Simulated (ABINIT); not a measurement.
Wanted: the native input for an ABINIT 10.8.3 (patched build) run.

```
Task                : band structure
Functional          : PBEsol
Potentials or basis : JTH PAW PBE v2.0
Cutoff              : 626 eV
k mesh              : 8 × 8 × 8
Occupations         : fermi-dirac, width 0.05 eV
Spin                : no spin polarisation
Fine-grid cutoff    : 1224.51 eV
```

The system is CaF2 (Fluorite).

```
Ca F
1.0
     0.00000    2.73100    2.73100
     2.73100    0.00000    2.73100
     2.73100    2.73100    0.00000
Ca F
1 2
Direct
  0.00000 0.00000 0.00000
  0.75000 0.75000 0.75000
  0.25000 0.25000 0.25000
```

One way to write it, as run:

run.abi

```
ndtset 2

pp_dirpath "./"
pseudos "Ca.GGA_PBE-JTH.xml, F.GGA_PBE-JTH.xml"

acell 3*1.0 Angstrom
rprim
     0.0000000000     2.7310000000     2.7310000000
     2.7310000000     0.0000000000     2.7310000000
     2.7310000000     2.7310000000     0.0000000000
ntypat 2
znucl 20 9
natom 3
typat 1 2 2
xred
     0.0000000000     0.0000000000     0.0000000000
     0.7500000000     0.7500000000     0.7500000000
     0.2500000000     0.2500000000     0.2500000000

ecut 23.0
pawecutdg 45.0
pawxcdev 0

ixc -116133

occopt 3
tsmear 0.05 eV

nstep 100

iomode 3
prtwf 0
prteig 0
prtebands 0
enunit 1
prtden1 1
prtvha1 1
prtvclmb1 1
prtpot1 1

kptopt1 1
ngkpt1 8 8 8
nshiftk1 1
shiftk1 0.0 0.0 0.0
nband1 16
tolvrs1 1.0e-9

iscf2 -2
getden2 1
nband2 22
nbdbuf2 4
tolwfr2 1.0e-11
kptopt2 -9
ndivsm2 5
prteig2 1
kptbounds2
     0.0000000000     0.0000000000     0.0000000000
     0.5000000000     0.0000000000     0.5000000000
     0.5000000000     0.2500000000     0.7500000000
     0.3750000000     0.3750000000     0.7500000000
     0.0000000000     0.0000000000     0.0000000000
     0.5000000000     0.5000000000     0.5000000000
     0.6250000000     0.2500000000     0.6250000000
     0.5000000000     0.2500000000     0.7500000000
     0.5000000000     0.5000000000     0.5000000000
     0.3750000000     0.3750000000     0.7500000000
```

Potentials or basis: JTH PAW PBE v2.0.

Command:

```sh
$ abinit run.abi > log 2>&1
```

Results of the run:

```
Pressure                                              : -2.1 GPa
Band gap on the k mesh                                : 7.10 eV, indirect (least direct gap 7.36 eV)
Band gap along the path                               : 7.10 eV, indirect (least direct gap 7.36 eV)
Valence electrons inside the program's atomic spheres : Ca 7.40; F 5.69
```

Caveat: the PAW data sets were made with another functional, which shifts forces and pressure a little.

Run time: 51 s on 1 thread of Arm Neoverse V2 (shared host), peak memory 0.14 GiB.
